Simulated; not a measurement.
**FeCl2: settings compared**

The input file (plane waves):

```yaml
crystal:
  lattice:
    - [1.786777, 3.094786, 0.0]
    - [-1.786777, 3.094786, 0.0]
    - [0.0, -2.06319, 5.764913]
  atoms:
    - { symbol: Fe, position: [0.0, 0.0, 0.0] }
    - { symbol: Cl, position: [0.58793, 0.58794, 0.7638] }
    - { symbol: Cl, position: [0.41207, 0.41206, 0.2362] }
  symmetry: { tolerance: 0.0003 }
kpoints:
  mp_grid: { grid: [6, 6, 6], shift: [0, 0, 0] }
magnetization:
  spin_polarized: false
scf:
  occupations: { method: fermi_dirac }
hamiltonian:
  pseudopotentials: { kind: paw }
  xc: r2scan
basis:
  ecutwfc: 500
output:
  forces: true
  stress: true
  eigenvalues: true
```

The command:

```bash
dft run input.yaml --threads 1 --pin off --max-ram 2560MiB --backend cpu --events-out ev --progress --plain --runs-dir out
```

Origin of the cell: a database entry, scaled a little.

The smearing width isn't typed, so it takes its default of 0.1 eV.

Output of this run (shortened):

```
SCF iter   1: F=—  HF=-6654.331010 eV  Δρ=1.56e-2  dr2=6.86e-2  dr2_τ=1.13e-1
SCF iter   2: F=—  HF=-6654.492014 eV  Δρ=1.90e-2  dr2=1.99e-1  dr2_τ=5.88e-3  recentre
SCF iter   3: F=—  HF=-6654.462600 eV  Δρ=1.06e-2  dr2=3.33e-2  dr2_τ=1.66e-3
SCF iter   4: F=—  HF=-6654.468266 eV  Δρ=4.86e-3  dr2=2.70e-3  dr2_τ=1.02e-3
SCF iter   5: F=—  HF=-6654.471803 eV  Δρ=7.19e-4  dr2=2.45e-4  dr2_τ=1.66e-5
SCF iter   6: F=—  HF=-6654.471728 eV  Δρ=1.73e-4  dr2=8.50e-6  dr2_τ=7.98e-7
SCF iter   7: F=—  HF=-6654.471734 eV  Δρ=3.92e-5  dr2=5.65e-7  dr2_τ=4.45e-8
SCF iter   8: F=-6654.471734 eV  HF=-6654.471734 eV  Δρ=1.04e-5  dr2=6.90e-8  dr2_τ=5.51e-9
SCF 1 converged in 8 iterations: F = -6654.471734 eV  dr2 = 6.90e-8
SCF converged after 8 iterations
Free energy (F): -6654.471734 eV
Harris-Foulkes:  -6654.471734 eV  (|F-HF|=2.59e-8)
Internal energy: -6654.470770 eV  (E = F + TS)
E sigma→0 (E₀):  -6654.471252 eV
Entropy (-TS):   -0.000964 eV (-0.321 meV/atom)
Fermi energy:    6.149303 eV
--- Per-component energies (eV) ---
  E_band       = -454.182561
  E_kinetic    = 664.252963
  E_local      = -4258.822113  (includes V_loc(G=0)·N_el)
  E_nonlocal   = 285.905031
  E_hartree    = 1786.747287
  E_xc         = -317.265110
  E_vxc        = -430.271416  (∫ρ·V_xc dr)
  E_paw        = -2713.854741  (= ΣΔE_a)
  E_vpaw       = -313.898916  (= ΣTr[D̂ρ^β])
  E_aug_tail   = 0.000337  (compensation charges beyond the density's cutoff)
  E_vtau       = 25.148952  (kinetic-family band-sum trace: ∫τ·v_τ [+ j·A + Jᵃ·Aᵃ] dr)
  E_ewald      = -2100.872136
  E_core_change = -0.562289  (= ΣΔE_core)
  E_smearing   = -0.000964  (= −TS)
  Σ components = -6654.471734   (vs F -6654.471734, Δ=0.00e0)
--- Forces (eV/Å), atoms counted from 1 ---
  atom   1  Fe    -0.000000     0.000000     0.000000
  atom   2  Cl     0.000000     0.000000     1.834938
  atom   3  Cl    -0.000000    -0.000000    -1.834938
  max |Σ_I F_I| component: 2.22e-16 eV/Å
--- Stress (GPa, compression-positive) ---
      -10.503770      -0.000000       0.000000
       -0.000000     -10.503770       0.000000
        0.000000       0.000000      -4.478862
  P = ⅓ Tr σ = -8.4955 GPa (-84.955 kbar)
```

The same input was run again with these changes:

1. `scf.occupations.method` fermi_dirac → methfessel_paxton; `scf.occupations.width` default → 0.01
2. `hamiltonian.hubbard` default → { sites: [{ species: Fe, l: d, u_eff: 3.0 }], double_counting: fll }; `scf.mixing.preconditioner` default → kerker_dos; `scf.n_extra_bands` default → 8
3. `hamiltonian.hubbard` default → { sites: [{ species: Fe, l: d, u_eff: 1.0 }], double_counting: fll }; `scf.algorithm` default → direct_min; `basis.ecutwfc` 500 → "44.1 Ry"
4. `basis.xc_grid` default → 2; `crystal.symmetry` { tolerance: 0.0003 } → { detect: false }

```
 run        end  SCF iterations  P (GPa)  max force component (eV/Å)  moment (μB)  ΔE(σ→0) (meV/atom)
base  converged               8    -8.50                       1.835            –                   0
   1  converged               8    -8.50                       1.835            –               -0.13
   2  converged              12    -6.12                       1.518            –                   –
   3  converged              10    -7.66                       1.718            –                   –
   4  converged               8    -8.50                       1.834            –               -0.01
```

Energies are compared only where functional, datasets, charge and starting cell are the same.

The base run took 7.5 s on 1 thread of Arm Neoverse V1, on a shared host, peak memory 0.47 GiB, from the program's own first density.
